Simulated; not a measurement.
**WN2: stress in a strained cell**

Aim: deform WN2 (equal xx and yy strain of -2 %) and compute stress, forces and field gradients with LAPW and PAW.

Computed with an electronic-structure code (DFT LDA, scalar-relativistic, unless a step's input says otherwise).

4 further runs of the same task are left out: 4 that didn't finish. Runs told in other sessions of the task aren't counted.

### 1 The starting structure

The structure is trigonal, space group R-3m (No. 166). Conventional cell: a = 2.890 Å, b = 2.890 Å, c = 16.400 Å, α = 90.00°, β = 90.00°, γ = 120.00°. W (site symmetry -3m) is surrounded by 6 W at 2.89 Å and 8 N at 2.90 to 3.06 Å. N (site symmetry 3m) is surrounded by 3 N at 1.70 Å.

Structure file:

```xyz
3
Lattice="1.4450 0.8343 5.4667 -1.4450 0.8343 5.4667 0.0000 -1.6685 5.4667" Properties=species:S:1:pos:R:3 pbc="T T T"
W     0.0000    0.0000    0.0000
N     0.0000    0.0000    2.9028
N     0.0000    0.0000   13.4972
```

Atoms are numbered in the order of the input: W1, N2, N3.

### 2 The deformed structure

Space group R-3m before, R-3m after.

### 3 Full-potential LAPW

File input.yaml:

```yaml
crystal:
  lattice:
    - [1.416099275, 0.8175852977, 5.46667]
    - [-1.416099275, 0.8175852977, 5.46667]
    - [0.0, -1.6351705952, 5.46667]
  atoms:
    - { symbol: W, position: [0.0, 0.0, 0.0] }
    - { symbol: "N", position: [0.177, 0.177, 0.177] }
    - { symbol: "N", position: [0.823, 0.823, 0.823] }
kpoints:
  mp_grid: { grid: [16, 16, 16] }
  band_path:
    path:
      - [0.0, 0.0, 0.0]
      - [0.5, 0.5, 0.5]
      - [0.8184215642, 0.1815784358, 0.5]
      - [0.5, -0.1815784358, 0.1815784358]
      - [0.5, 0.0, 0.0]
      - [0.0, 0.0, 0.0]
      - [0.3407892179, -0.3407892179, 0.0]
      - [0.6592107821, 0.0, 0.3407892179]
      - [0.5, 0.0, 0.5]
    npoints: 5
scf:
  occupations: { method: fermi_dirac, width: 0.08 }
hamiltonian:
  xc: lda
  pseudopotentials: { kind: all_electron, lapw: { basis_error: 0.0005 } }
output:
  forces: true
  stress: true
  eigenvalues: true
```

On the command line:

```sh
$ dft run input.yaml --threads 1 --pin off --max-ram 4096MiB --backend cpu --events-out ev --progress --plain --runs-dir out
```

### 4 PAW with frozen cores

File input.yaml:

```yaml
crystal:
  lattice:
    - [1.416099275, 0.8175852977, 5.46667]
    - [-1.416099275, 0.8175852977, 5.46667]
    - [0.0, -1.6351705952, 5.46667]
  atoms:
    - { symbol: W, position: [0.0, 0.0, 0.0] }
    - { symbol: "N", position: [0.177, 0.177, 0.177] }
    - { symbol: "N", position: [0.823, 0.823, 0.823] }
kpoints:
  mp_grid: { grid: [16, 16, 16] }
scf:
  occupations: { method: fermi_dirac, width: 0.08 }
hamiltonian:
  xc: lda
  pseudopotentials: { kind: paw }
output:
  forces: true
  stress: true
  eigenvalues: true
  efg: { contact_densities: true }
```

(Steps that only read results are left out.)

Q: Predict the outcome of this session. Wanted: pressure; largest shear or deviatoric stress.

**Answer**, as computed:

| quantity | value |
| --- | --- |
| pressure | LAPW -23.23, PAW -23.28 GPa |
| largest shear or deviatoric stress (LAPW) | 4.23 GPa |

The largest part of the stress beyond the pressure is 4.23 GPa in size, in the zz component; the atoms are carried along and not relaxed. No run of the undeformed cell stands beside it, so pressure and stress hold what the given cell had before the change, as far as its symmetry allows. PAW: stress within 0.06 GPa of LAPW, forces within 4 meV/Å. Spin-orbit coupling is left out, though the cell holds W; in elements this heavy it can shift bands and gaps by tenths of an eV.

Time and hardware: of two timed runs behind this (inputs of 3 atoms), the shorter needed 7.1 s of wall time and the longer 2.3 min, on one thread of Intel Xeon 6975P-C (Granite Rapids). The hosts were shared, and the program was a development build.
